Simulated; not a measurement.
ZrOs: levels along high-symmetry lines

```
Zr Os
1.0
     3.26300    0.00000    0.00000
     0.00000    3.26300    0.00000
     0.00000    0.00000    3.26300
Zr Os
1 1
Direct
  0.50000 0.50000 0.50000
  0.00000 0.00000 0.00000
```

Atom numbers follow the list: Zr1, Os2.

The cell is COD entry 1523503, as deposited and not checked against the literature; nothing was relaxed.

Spin–orbit coupling is left out, though it moves levels of the heavy atoms by tenths of an eV or more.

Computed with an electronic-structure code, DFT, r2SCAN, all-electron LAPW, scalar-relativistic.

Sampling and basis: a Γ-centred 13×13×13 k mesh, Fermi–Dirac smearing of 0.03 eV, basis error target 0.25 meV/atom, no spin polarisation.

Points in fractions of the reciprocal vectors of this cell: Γ (0, 0, 0), X (0, 0.5, 0), M (0.5, 0.5, 0), R (0.5, 0.5, 0.5). The path joins them by straight lines in the order Γ–X–M–Γ–R–X–R–M; legs that retrace an earlier one aren't tabulated. Energies are in eV from the Fermi level.

(1) Is there a gap?

(2) List the levels between -8 and 5.5 eV at the symmetry points.

Answers

(1) none: bands cross the Fermi level, a metal.

(2) 
Γ: -5.38 (×2), -1.75 (×3), 2.40 (×2), 5.40 (×3)
X: -4.98, -3.68, -3.61, -1.90 (×2), -1.06, -0.87, 1.04 (×2), 1.19, 3.56
M: -6.08, -5.25, -3.55 (×2), 0.67, 0.74, 1.10 (×2), 2.98, 5.36
R: -3.19 (×3), -2.29 (×3), 0.78 (×2), 4.18

The run behind this (2 atoms in its input) needed 59 s of wall time on one thread (processor not recorded). The program was a development build.
